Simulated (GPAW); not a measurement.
# AlAs (F-43m) in GPAW: settings compared

The runs below take AlAs through equation of state, band structure, one-shot levels of the hybrid HSE06, with revPBE+D4, vdW-DF-cx, LDA, PBEsol, PBE.

Program: GPAW 26.7.0. These are calculated values, not measurements. Logs are shortened: lines on timing, memory, paths and dates and some standing lists are left out, and cuts for length are marked. The log counts tension as positive stress, the text compression.

### Step 1. The crystal as given

It takes space group F-43m (No. 216, cubic). The conventional cell has a = 5.661 Å, b = 5.661 Å, c = 5.661 Å, α = 90.00°, β = 90.00°, γ = 90.00°. Around As (site symmetry -43m) lie 4 Al at 2.45 Å. Al (site symmetry -43m) is surrounded by 4 As at 2.45 Å.

### Step 2. Equation of state, revPBE+D4

run.py

```python
from ase.calculators.mixing import SumCalculator
from ase.eos import EquationOfState
from ase.io import Trajectory, read
from ase.units import GPa
from dftd4.ase import DFTD4
from gpaw import GPAW, PW

atoms = read('POSCAR')

traj = Trajectory('eos.traj', 'w')
volumes, energies = [], []
for x in [0.94, 0.96, 0.98, 1.0, 1.02, 1.04, 1.06]:
    a = atoms.copy()
    a.set_cell(atoms.cell * x**(1 / 3), scale_atoms=True)
    calc = GPAW(mode=PW(600),
                xc='revPBE',
                kpts={'size': (8, 8, 8), 'gamma': True},
                occupations={'name': 'fermi-dirac', 'width': 0.1},
                nbands=11,
                convergence={'density': 1e-05, 'energy': 1e-05},
                maxiter=150,
                txt=f'eos-{x:.2f}.txt')
    a.calc = SumCalculator([calc, DFTD4(method='revpbe')])
    energies.append(a.get_potential_energy())
    volumes.append(a.get_volume())
    p = -a.get_stress()[:3].mean() / GPa
    calc.write(f'eos-{x:.2f}.gpw')
    traj.write(a)
    print(f'{x:.2f} {volumes[-1]:10.4f} A^3 {energies[-1]:14.6f} eV {p:9.3f} GPa', flush=True)

v0, e0, B = EquationOfState(volumes, energies, eos='birchmurnaghan').fit()
print(f'V0 = {v0:.4f} A^3, E0 = {e0:.6f} eV, B0 = {B / GPa:.2f} GPa')
```

POSCAR

```
AlAs
1.0
    0.0000000000      2.8304000000      2.8304000000
    2.8304000000      0.0000000000      2.8304000000
    2.8304000000      2.8304000000      0.0000000000
As Al
1 1
Direct
    0.2500000000      0.2500000000      0.2500000000
    0.0000000000      0.0000000000      0.0000000000
```

Potentials or basis: the program's PAW data sets (release 1.2.1) made for this functional, pw.

The run is started by

```
$ OMP_NUM_THREADS=1 python run.py
```

The log of the run:

```text
__  _  _
 | _ |_)|_||  |
 |__||  | ||/\| - 26.7.0

Input parameters:
  mode=PW(ecut=600.0),
  convergence={'density': 1e-05, 'energy': 1e-05},
  kpts=MonkhorstPack(size=(8, 8, 8), gamma=True),
  maxiter=150,
  nbands=11,
  occupations=Occupations(name='fermi-dirac', width=0.1),
  xc=XC(name='revPBE')

Diagonalizing LCAO Hamiltonian
Converting LCAO to pw mode

           As

       Al

Atoms  # Å, Bohr magnetons
|   | symbol |        x |        y |        z |    initial magnetic moments |
|---|--------|----------|----------|----------|-----------------------------|
| 0 |     As | 1.386310 | 1.386310 | 1.386310 | ( 0.0000,  0.0000,  0.0000) |
| 1 |     Al | 0.000000 | 0.000000 | 0.000000 | ( 0.0000,  0.0000,  0.0000) |

Unit cell  # Å
| periodic |        x |        y |        z |  lengths |    angles |
|----------|----------|----------|----------|----------|-----------|
|      yes | 0.000000 | 2.772621 | 2.772621 | 3.921078 | 60.000000 |
|      yes | 2.772621 | 0.000000 | 2.772621 | 3.921078 | 60.000000 |
|      yes | 2.772621 | 2.772621 | 0.000000 | 3.921078 | 60.000000 |

Number of symmetries: 24
Symmetry operations  # r_c * U_cc + t_c -> r_c
|    | kind |            matrix            |
|----|------|------------------------------|
|  0 |  E   |  1, 0, 0,  0, 1, 0,  0, 0, 1 |
|  1 |  σ   |  1, 0, 0,  0, 0, 1,  0, 1, 0 |
|  2 |  σ   |  1, 0,-1,  0, 1,-1,  0, 0,-1 |
|  3 |  C3  |  1, 0,-1,  0, 0,-1,  0, 1,-1 |
|  4 |  C3  |  1,-1, 0,  0,-1, 1,  0,-1, 0 |
|  5 |  σ   |  1,-1, 0,  0,-1, 0,  0,-1, 1 |
|  6 |  σ   |  0, 1, 0,  1, 0, 0,  0, 0, 1 |
|  7 |  C3  |  0, 1, 0,  0, 0, 1,  1, 0, 0 |
|  8 |  C2  |  0, 1,-1,  1, 0,-1,  0, 0,-1 |
|  9 |  S4  |  0, 1,-1,  0, 0,-1,  1, 0,-1 |
| 10 |  C3  |  0, 0, 1,  1, 0, 0,  0, 1, 0 |
| 11 |  σ   |  0, 0, 1,  0, 1, 0,  1, 0, 0 |
| 12 |  S4  |  0, 0,-1,  1, 0,-1,  0, 1,-1 |
| 13 |  C3  |  0, 0,-1,  0, 1,-1,  1, 0,-1 |
| 14 |  S4  |  0,-1, 1,  1,-1, 0,  0,-1, 0 |
| 15 |  C2  |  0,-1, 1,  0,-1, 0,  1,-1, 0 |
| 16 |  C3  |  0,-1, 0,  1,-1, 0,  0,-1, 1 |
| 17 |  S4  |  0,-1, 0,  0,-1, 1,  1,-1, 0 |
| 18 |  S4  | -1, 1, 0, -1, 0, 1, -1, 0, 0 |
| 19 |  C3  | -1, 1, 0, -1, 0, 0, -1, 0, 1 |
| 20 |  C3  | -1, 0, 1, -1, 1, 0, -1, 0, 0 |
| 21 |  S4  | -1, 0, 1, -1, 0, 0, -1, 1, 0 |
| 22 |  σ   | -1, 0, 0, -1, 1, 0, -1, 0, 1 |
| 23 |  C2  | -1, 0, 0, -1, 0, 1, -1, 1, 0 |

BZ-sampling:
  Number of BZ points: 512
  Number of IBZ points: 29

  Monkhorst-Pack size: [8, 8, 8]
  Monkhorst-Pack shift: [0.0625, 0.0625, 0.0625]

K-points  # in reciprocal-cell coordinates
|     |                                coordinates |     weight |
|-----|--------------------------------------------|------------|
|   0 | (  0.00000000,   0.00000000,   0.00000000) | 0.00195312 |
|   1 | (  0.12500000,   0.12500000,   0.00000000) | 0.01171875 |
|   2 | (  0.12500000,   0.12500000,   0.12500000) | 0.01562500 |
|   3 | (  0.25000000,   0.12500000,   0.12500000) | 0.02343750 |
|   4 | (  0.25000000,   0.25000000,   0.00000000) | 0.01171875 |
|   5 | (  0.25000000,   0.25000000,   0.12500000) | 0.04687500 |
|   6 | (  0.25000000,   0.25000000,   0.25000000) | 0.01562500 |
|   7 | (  0.37500000,   0.25000000,  -0.37500000) | 0.04687500 |
|   8 | (  0.37500000,   0.25000000,   0.12500000) | 0.04687500 |
|   9 | (  0.37500000,   0.25000000,   0.25000000) | 0.04687500 |
| ... |                                            |            |
|  28 | (  0.50000000,   0.50000000,   0.50000000) | 0.00781250 |

Plane wave coefficients: 1436
Cutoff: 600.0 eV

Spin-components: 1 (collinear spins)
Bands:           11
Projectors:      10
Spin-degeneracy: 2
Datatype:        complex128

Parallelization:
  kpt:    1
  domain: 1
  band:   1

Density:
  Valence electrons: 8.0
  Components: 1
  Grid points: [24 24 24]
  Charge: 0.0  # |e|

Potential:
  Grid points: [24 24 24]

species:
  As:
    name:    Arsenic
    Z:       33.0
    valence: 5
    core:    28
    charge:  0.0  # [|e|]
    compensation charges:
      type: gauss
      rc: 0.33  # [Å]
      lmax: 2
    cutoffs:
      filter: 1.87  # [Å]
      core: 2.96  # [Å]
    projectors
    | kind |    occ | energy [eV] | rcut [Å] |
    |------|--------|-------------|----------|
    |   4s |  2.000 |     -14.425 |    1.058 |
    |   4p |  3.000 |      -5.155 |    1.058 |
    |    s |        |      12.786 |    1.058 |
    |    p |        |      22.056 |    1.058 |
    |    d |        |       0.000 |    1.058 |

    Using partial waves for As as LCAO basis

  Al:
    name:    Aluminium
    Z:       13.0
    valence: 3
    core:    10
    charge:  0.0  # [|e|]
    compensation charges:
      type: gauss
      rc: 0.34  # [Å]
      lmax: 2
    cutoffs:
      filter: 1.91  # [Å]
      core: 2.36  # [Å]
    projectors
    | kind |    occ | energy [eV] | rcut [Å] |
    |------|--------|-------------|----------|
    |   3s |  2.000 |      -7.723 |    1.085 |
    |   3p |  1.000 |      -2.699 |    1.085 |
    |    s |        |      19.489 |    1.085 |
    |    p |        |      24.513 |    1.085 |
    |    d |        |       0.000 |    1.085 |

    Using partial waves for Al as LCAO basis

Reference energy: -68113.218379  # eV

eigensolver:
  PPCG
  Converge bands: occupied
  niter=2

density mixing:
  MSR1-Mixer
  Pratt-step length: 0.05
  Maximum mixing coefficient: 0.75
  Old densities: 10
  SVD Regularization: 0.005
  Good broyden scale: 1.0
  Trust region scale: 1.0
  Backstep threshold: 4.0
  History deletion threshold: 6.0
  Fourier metric: weight=20.0, sigma=0.015

occupation numbers:
  Fermi-Dirac:
    width: 0.1000  # eV

poisson solver:
  ecut: 4800.0  # eV

xc functional:
  name: revPBE with 2 nearest neighbor stencil

convergence criteria:
[... 6 lines left out ...]
|iter     | |      energy | eigst |  dens |
|---------|-|-------------|-------|-------|
|iter:   1| |   -8.811229 | -0.43 |       |
|iter:   2| |   -8.789743 | -2.66 | -0.83 |
|iter:   3| |   -8.704798 | -1.98 | -0.86 |
|iter:   4| |   -8.708038 | -3.31 | -1.46 |
|iter:   5| |   -8.708513 | -4.45 | -2.00 |
|iter:   6| |   -8.708529 | -6.06 | -2.79 |
|iter:   7| |   -8.708530c| -7.63c| -3.75 |
|iter:   8| |   -8.708530c| -8.50c| -4.17 |
|iter:   9| |   -8.708530c| -9.35c| -5.41c|

Converged in 9 steps
Energy contributions relative to reference atoms: (reference = -68113.218379)

Energy contributions:
  Kinetic:          26.657849
  Coulomb:         -23.125804
  Zero:             -0.024418
  External:          0.000000
  Xc:              -12.216138
  Entropy:          -0.000039
  Spinorbit:         0.000000
  ----------------------------
  Free energy:      -8.708550
  Extrapolated:     -8.708530

dipole moment: (-12.862022, -12.862022, -12.862022)  # |e|*Ang

Fermi level: 5.674
Eigenvalues  # (at kpt = [0.000, 0.000, 0.000])
| band index |      eig [eV] | occ [0-2] |
|------------|---------------|-----------|
|          0 |        -7.253 |     2.000 |
|          1 |         4.946 |     1.999 |
|          2 |         4.946 |     1.999 |
|          3 |         4.946 |     1.999 |
|          4 |         7.606 |     0.000 |
|          5 |         9.365 |     0.000 |
|          6 |         9.365 |     0.000 |
|          7 |         9.365 |     0.000 |
|          8 |        14.094 |     0.000 |
|          9 |        14.094 |     0.000 |
|         10 |        14.357 |     0.000 |

Gap: 1.363 eV
Transition (v -> c):
  (s=0, k=0, n=3, [0.00, 0.00, 0.00]) -> (s=0, k=24, n=4, [0.50, 0.50, 0.00])
Direct/indirect transitions are different
Direct gap: 2.660 eV
Transition at: (s=0, k=0, n=3, [0.00, 0.00, 0.00])

Stress tensor  # eV/Ang^3
|         x |         y |         z |
|-----------|-----------|-----------|
| -0.061546 | -0.000000 |  0.000000 |
| -0.000000 | -0.061546 |  0.000000 |
|  0.000000 |  0.000000 | -0.061546 |

# Writing to eos-0.94.gpw (mode='')
```

Wall time 72 s (1 thread of Arm Neoverse V1, shared host); peak memory 0.25 GiB.

What came out:

| Property | Result |
| --- | --- |
| Equilibrium volume | 22.57 Å³/atom |
| Bulk modulus | 76 GPa |
| Pressure derivative of the bulk modulus | 4.3 |

Energy against volume, from the lowest point:
```
volume (Å³/atom)  energy (meV/atom)
          21.314              17.99
          21.768               6.98
          22.221               1.15
          22.675               0.00
          23.128               3.04
          23.582               9.85
          24.035              20.04
```

### Step 3. Band structure, vdW-DF-cx, spin-orbit coupling, no magnetisation

run.py

```python
import numpy as np
from ase.dft.bandgap import bandgap
from ase.io import write
from ase.spacegroup import crystal
from gpaw import GPAW, PW
from gpaw.spinorbit import soc_eigenstates

# As 4c
# Al 4a
atoms = crystal(['As', 'Al'],
                basis=[[0.25, 0.25, 0.25],
                       [0.0, 0.0, 0.0]],
                spacegroup=216, setting=1,  # F-43m
                cellpar=[5.6608, 5.6608, 5.6608, 90.0, 90.0, 90.0],
                primitive_cell=True)

calc = GPAW(mode=PW(600),
            xc={'name': 'vdW-DF-cx', 'backend': 'libvdwxc'},
            kpts={'size': (8, 8, 8), 'gamma': True},
            occupations={'name': 'fermi-dirac', 'width': 0.05},
            nbands=11,
            convergence={'density': 1e-05, 'energy': 1e-05},
            maxiter=150,
            txt='gpaw.txt')
atoms.calc = calc
energy = atoms.get_potential_energy()
forces = atoms.get_forces()
calc.write('gs.gpw')
write('result.traj', atoms)
print(f'Energy: {energy:.6f} eV')
print('Forces (eV/A):')
print(forces.round(4))
print('Fermi level:', round(calc.get_fermi_level(), 4), 'eV')
print(f'Gap: {bandgap(calc)[0]:.4f} eV, direct: {bandgap(calc, direct=True)[0]:.4f} eV')

path = atoms.cell.bandpath('GXWKGLUWLK,UX', npoints=100, eps=1e-4)
bs_calc = calc.fixed_density(kpts=path, symmetry='off', nbands=21,
                             convergence={'bands': 'CBM+6.0', 'eigenstates': 1e-6}, txt='bands.txt')
bs = bs_calc.band_structure()
bs.write('bs.json')
print(f'Gap on the path: {bandgap(bs_calc)[0]:.4f} eV')

soc = soc_eigenstates(bs_calc, theta=54.7, phi=45)
np.savetxt('soc_bands.dat', soc.eigenvalues(), fmt='%.4f')
mesh = soc_eigenstates('gs.gpw', theta=54.7, phi=45)
np.savetxt('soc_mesh.dat', mesh.eigenvalues(), fmt='%.4f')
print('Fermi level with spin-orbit coupling:', round(mesh.fermi_level, 4), 'eV')
```

Potentials or basis: GPAW PAW data sets (gpaw-data 1.2.1), pw.

The run is started by

```
$ OMP_NUM_THREADS=1 python run.py
```

Wall time 37 s (1 thread of Arm Neoverse V1, shared host); peak memory 0.29 GiB.

Results (log left out):

```yaml
Free_energy: 22.8317 eV
Band_gap_on_the_k_mesh: 1.28 eV, indirect (least direct gap 2.00 eV)
Band_gap_along_the_path: 1.28 eV, indirect (least direct gap 2.00 eV)
```

Levels at the corners of the path, in eV from the valence-band top:
```csv
point,band 5,band 6,band 7,band 8,band 9,band 10,band 11,band 12
Γ,0.00,0.00,0.00,0.00,2.00,2.00,4.18,4.18
X,-2.34,-2.34,-2.21,-2.21,1.28,1.28,2.19,2.19
W,-3.37,-3.24,-2.94,-2.93,4.18,4.18,5.52,5.61
K,-3.58,-3.49,-1.90,-1.90,2.10,2.11,4.84,4.89
Γ,0.00,0.00,0.00,0.00,2.00,2.00,4.18,4.18
L,-1.01,-1.01,-0.83,-0.83,2.07,2.07,4.56,4.56
U,-3.58,-3.49,-1.90,-1.90,2.10,2.11,4.84,4.89
W,-3.37,-3.24,-2.94,-2.93,4.18,4.18,5.52,5.61
L,-1.01,-1.01,-0.83,-0.83,2.07,2.07,4.56,4.56
K,-3.58,-3.49,-1.90,-1.90,2.10,2.11,4.84,4.89
U,-3.58,-3.49,-1.90,-1.90,2.10,2.11,4.84,4.89
X,-2.34,-2.34,-2.21,-2.21,1.28,1.28,2.19,2.19
```

Caveat: spin-orbit coupling was added after a scalar SCF, so levels and gaps hold it while energy, forces, pressure and moments don't; this program's spin-orbit splittings come out too wide for heavy elements; the PAW data sets were made with another functional, which shifts forces and pressure a little.

### Step 4. Band structure, LDA, spin-orbit coupling, no magnetisation

run.py

```python
import numpy as np
from ase.dft.bandgap import bandgap
from ase.io import read, write
from ase.units import GPa
from gpaw import GPAW, PW
from gpaw.spinorbit import soc_eigenstates

atoms = read('AlAs.xyz')

calc = GPAW(mode=PW(600),
            xc='LDA',
            kpts={'size': (8, 8, 8), 'gamma': True},
            occupations={'name': 'fermi-dirac', 'width': 0.05},
            nbands=11,
            convergence={'density': 1e-05, 'energy': 1e-05},
            maxiter=150,
            txt='gpaw.txt')
atoms.calc = calc
energy = atoms.get_potential_energy()
forces = atoms.get_forces()
stress = atoms.get_stress()
calc.write('gs.gpw')
write('result.traj', atoms)
print(f'Energy: {energy:.6f} eV')
print('Forces (eV/A):')
print(forces.round(4))
print('Stress (GPa):', (stress / GPa).round(3))
print('Fermi level:', round(calc.get_fermi_level(), 4), 'eV')
print(f'Gap: {bandgap(calc)[0]:.4f} eV, direct: {bandgap(calc, direct=True)[0]:.4f} eV')

path = atoms.cell.bandpath('GXWKGLUWLK,UX', npoints=100, eps=1e-4)
bs_calc = calc.fixed_density(kpts=path, symmetry='off', nbands=21,
                             convergence={'bands': 'CBM+6.0', 'eigenstates': 1e-6}, txt='bands.txt')
bs = bs_calc.band_structure()
bs.write('bs.json')
print(f'Gap on the path: {bandgap(bs_calc)[0]:.4f} eV')

soc = soc_eigenstates(bs_calc, theta=0, phi=0)
np.savetxt('soc_bands.dat', soc.eigenvalues(), fmt='%.4f')
mesh = soc_eigenstates('gs.gpw', theta=0, phi=0)
np.savetxt('soc_mesh.dat', mesh.eigenvalues(), fmt='%.4f')
print('Fermi level with spin-orbit coupling:', round(mesh.fermi_level, 4), 'eV')
```

AlAs.xyz

```xyz
2
Lattice="0.0000000000 2.8304000000 2.8304000000 2.8304000000 0.0000000000 2.8304000000 2.8304000000 2.8304000000 0.0000000000" Properties=species:S:1:pos:R:3 pbc="T T T"
As     4.2456000000      4.2456000000      4.2456000000
Al     0.0000000000      0.0000000000      0.0000000000
```

Potentials or basis: the program's PAW data sets (release 1.2.1) made for this functional, pw.

The run is started by

```
$ OMP_NUM_THREADS=1 python run.py
```

Run time: 35 s. Hardware: 1 thread of Arm Neoverse V1, shared host; peak memory 0.27 GiB.

The run converged. Its results:

| Item | Value |
| --- | --- |
| Free energy | -10.5038 eV |
| Pressure | -1.0 GPa |
| Band gap on the k mesh | 1.24 eV, indirect (least direct gap 1.76 eV) |
| Band gap along the path | 1.24 eV, indirect (least direct gap 1.76 eV) |

Levels at the corners of the path, in eV from the valence-band top:
```csv
point,band 5,band 6,band 7,band 8,band 9,band 10,band 11,band 12
Γ,0.00,0.00,0.00,0.00,1.76,1.76,4.13,4.13
X,-2.35,-2.35,-2.21,-2.21,1.24,1.24,2.10,2.10
W,-3.38,-3.24,-2.94,-2.94,4.15,4.15,5.42,5.52
K,-3.59,-3.50,-1.91,-1.90,2.04,2.05,4.77,4.83
Γ,0.00,0.00,0.00,0.00,1.76,1.76,4.13,4.13
L,-1.02,-1.02,-0.84,-0.84,1.91,1.91,4.53,4.53
U,-3.59,-3.50,-1.91,-1.90,2.04,2.05,4.77,4.83
W,-3.38,-3.24,-2.94,-2.94,4.15,4.15,5.42,5.52
L,-1.02,-1.02,-0.84,-0.84,1.91,1.91,4.53,4.53
K,-3.59,-3.50,-1.91,-1.90,2.04,2.05,4.77,4.83
U,-3.59,-3.50,-1.91,-1.90,2.04,2.05,4.77,4.83
X,-2.35,-2.35,-2.21,-2.21,1.24,1.24,2.10,2.10
```

Caveat: spin-orbit coupling was added after a scalar SCF, so levels and gaps hold it while energy, forces, pressure and moments don't; this program's spin-orbit splittings come out too wide for heavy elements. A hybrid or GW would open this gap; LDA tends to underestimate it.

(Part 1 of 2 ends here.)
